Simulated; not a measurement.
# TaC: the effect of functional

TaC:

```
CELL_PARAMETERS angstrom
0.00000 2.25225 2.25225
2.25225 0.00000 2.25225
2.25225 2.25225 0.00000
ATOMIC_POSITIONS crystal
Ta 0.00000 0.00000 0.00000
C 0.50000 0.50000 0.50000
```

The cell isn't the ideal one: volume scaled by 1.04.

Alike in all runs:

| Item | Value |
| --- | --- |
| Program | unnamed code |
| Task | single point |
| Potentials or basis | all-electron LAPW, scalar-relativistic |
| Basis error allowed | 0.001 eV/atom |
| k mesh | 10 × 10 × 10 |
| Occupations | fermi-dirac, width 0.05 eV |
| Spin | no spin polarisation |

One run gave: pressure -13.8 GPa. Which functional did it use?
A. PBEsol
B. LDA
C. r2SCAN

A.

```csv
functional,cutoff,pressure (GPa)
LDA,321 eV (chosen from the basis error),-19.4
PBEsol,320 eV (chosen from the basis error),-13.8
r2SCAN,321 eV (chosen from the basis error),-9.1
```

Wall-clock times with 2 atoms in the input: PBEsol single point, 13 s; LDA single point, 13 s; r2SCAN single point, 17 s. They ran on one thread of Arm Neoverse V1. Each time covers all that its run computed. The hosts were shared with other jobs. The program was a development build.
